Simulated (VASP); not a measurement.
# G0W0 for 5 sulfides

PBE, GW, VASP 6.6.1. GW scheme: G0W0; Iterations: 1. Cutoff, mesh and other numerical settings are chosen for each system.

| System | Space group | k mesh | Response cutoff (eV) |
|---|---|---|---|
| Li₂S | Fm-3m | 3 × 3 × 3 | 160 |
| MoS₂ | R3m | 3 × 3 × 3 | 160 |
| CdS | Pmmn | 2 × 1 × 2 | 100 |
| SnS₂ | P-3m1 | 3 × 3 × 2 | 130 |
| HfS₂ | P-3m1 | 3 × 3 × 2 | 200 |

Order these by quasiparticle gap on the mesh, the largest first.

## Answer

| System | Space group | Quasiparticle gap on the mesh (eV) | Gap of the starting point on the mesh (eV) | Quasiparticle gap at the zone centre (eV) | Starting gap at the zone centre (eV) |
|---|---|---|---|---|---|
| Li₂S | Fm-3m | 5.83 | 4.12 | 5.99 | 4.28 |
| SnS₂ | P-3m1 | 2.66 | 1.89 | 2.74 | 1.95 |
| HfS₂ | P-3m1 | 2.36 | 1.36 | 3.17 | 1.99 |
| MoS₂ | R3m | 1.65 | 1.10 | 3.71 | 3.18 |
| CdS | Pmmn | 0.69 | 0.15 | 1.21 | 0.63 |

Limits: The gaps are those between levels on the mesh, so band edges that lie off it aren't seen; not each row is the stable structure of its compound or element; noted for CdS: the starting gap is close to zero, so the screening is too strong; spin-orbit coupling is left out, which matters most with heavy elements; noted for HfS₂: the sum over empty states is short: their number is 0.3 times that of the plane waves under the response cutoff; noted for HfS₂: odd meshes miss points of the zone boundary, so the band edges on them can be other ones than on even meshes; with meshes this small the screening of crystals with small gaps comes out far too strong, so their corrections aren't converged.

## Input for MoS₂ (R3m)

INCAR.step1:
```
  PREC = Accurate
  ENCUT = 400
  ISMEAR = 0
  SIGMA = 0.05
  LASPH = T
  LREAL = F
  GGA = PE
  ALGO = Normal
  EDIFF = 1E-8
  NELM = 150
  LWAVE = T
  LCHARG = F
  KPAR = 4
```

INCAR.step2, as INCAR.step1 but for:
```
- ALGO = Normal
- NELM = 150
+ ALGO = Exact
+ NELM = 1
+ ISTART = 1
+ NBANDS = 256
+ LOPTICS = T
```

INCAR.step3:
```
  PREC = Accurate
  ENCUT = 400
  ISMEAR = 0
  SIGMA = 0.05
  LASPH = T
  LREAL = F
  GGA = PE
  ALGO = EVGW0
  NBANDS = 256
  NBANDSGW = 17
  ENCUTGW = 160
  NOMEGA = 96
  PRECFOCK = Fast
  ISTART = 1
  LWAVE = F
  LCHARG = F
  NELMGW = 1
  OMEGAMAX = 20
  KPAR = 4
```

KPOINTS:
```
k-points
0
Gamma
  3 3 3
```

POSCAR:
```
MoS2
1.0
    1.5800000000      0.9122134253      6.1500000000
   -1.5800000000      0.9122134253      6.1500000000
    0.0000000000     -1.8244268506      6.1500000000
Mo S
1 2
Direct
    0.0000000000      0.0000000000      0.0000000000
    0.4170000000      0.4170000000      0.4170000000
    0.2500000000      0.2500000000      0.2500000000
```

Commands (each step's output is kept before the next begins):
```
cat potpaw_PBE.64/Mo_sv_GW/POTCAR potpaw_PBE.64/S_GW/POTCAR > POTCAR
cp INCAR.step1 INCAR
mpirun -np 4 vasp_std > vasp.out
cp INCAR.step2 INCAR
mpirun -np 4 vasp_std > vasp.out
cp INCAR.step3 INCAR
mpirun -np 4 vasp_std > vasp.out
```

Cost: 5 timed runs behind this (inputs of 3 to 4 atoms) needed 14 s to 2.2 min of wall time each (median 38 s), on 4 MPI ranks of various AMD EPYC and Intel Xeon processors. The hosts were shared with other jobs, which can slow a run.
